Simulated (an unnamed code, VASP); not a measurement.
**One calculation of CdO (Monteponite), two programs**

INCAR

```
SYSTEM = CdO
PREC = Accurate
ENCUT = 520
EDIFF = 1E-6
ISMEAR = 0
SIGMA = 0.028000000000000004
LREAL = .False.
LASPH = .True.
NELM = 80
ALGO = Normal
ISIF = 2
LWAVE = .False.
LCHARG = .True.
GGA = PE
LELF = .True.
LVHAR = .True.
NBANDS = 16
```

The input KPOINTS:

```
regular mesh
0
Gamma
  10 10 10
  0 0 0
```

The input POSCAR:

```
CdO
1.0
    0.0000000000      2.3495000000      2.3495000000
    2.3495000000      0.0000000000      2.3495000000
    2.3495000000      2.3495000000      0.0000000000
Cd O
1 1
Direct
    0.0000000000      0.0000000000      0.0000000000
    0.5000000000      0.5000000000      0.5000000000
```

Contents of input.yaml:

```yaml
crystal:
  lattice:
    - [0.0, 2.3495, 2.3495]
    - [2.3495, 0.0, 2.3495]
    - [2.3495, 2.3495, 0.0]
  atoms:
    - { symbol: Cd, position: [0.0, 0.0, 0.0] }
    - { symbol: O, position: [0.5, 0.5, 0.5] }
hamiltonian:
  xc: pbe
  pseudopotentials: { kind: paw }
kpoints:
  mp_grid: { grid: [10, 10, 10] }
scf:
  occupations: { method: gaussian, width: 0.028 }
output:
  forces: true
  stress: true
  eigenvalues: true
```

Alike in both runs: task single point; functional PBE; k mesh 10 × 10 × 10; occupations gaussian, width 0.028 eV; no spin polarisation.

|  | VASP | unnamed code |
| --- | --- | --- |
| version | VASP 6.6.1 | unnamed code |
| potentials or method | VASP PAW PBE potentials, release 64 (Cd, O) | unnamed-code PAW |
| plane-wave cutoff (eV) | 520 | 420 |
| valence electrons in the cell | 18 | 26 |

|  | VASP | unnamed code | unnamed code less VASP |
| --- | --- | --- | --- |
| gap on the k mesh at the Fermi level (eV) | none | none | - |
| pressure (GPa) | 7.6 | 6.1 | -1.50 |

A gap of «none» marks a metal or a gap that the smearing closes. With one functional, cell and mesh, what is left measures potentials, basis and numerics. The two sets of potentials don't hold the same shells in valence.

Caveats: this crystal is a semiconductor, whose small gap the functional closes, so the metal is an error of the method; the pressure holds a Pulay correction of +0.5 GPa for the finite cutoff (unnamed code).

Time and hardware:

|  | VASP | unnamed code |
| --- | --- | --- |
| wall time | not given | 0.76 s |
| run on | 1 core | 2 threads |
| processor | Intel Xeon 6975P-C (Granite Rapids) | Arm Neoverse V1 |
| launch command | `mpirun -np 1 vasp_std > vasp.out` | `dft run input.yaml --threads 2 --pin off --max-ram 5632MiB --backend cpu --events-out ev --progress --plain --runs-dir out` |

Each run was timed once on a host shared with other jobs, which can slow it. A time includes anything else that the run computed. The unnamed code was a development build. These times show the scale of the cost.
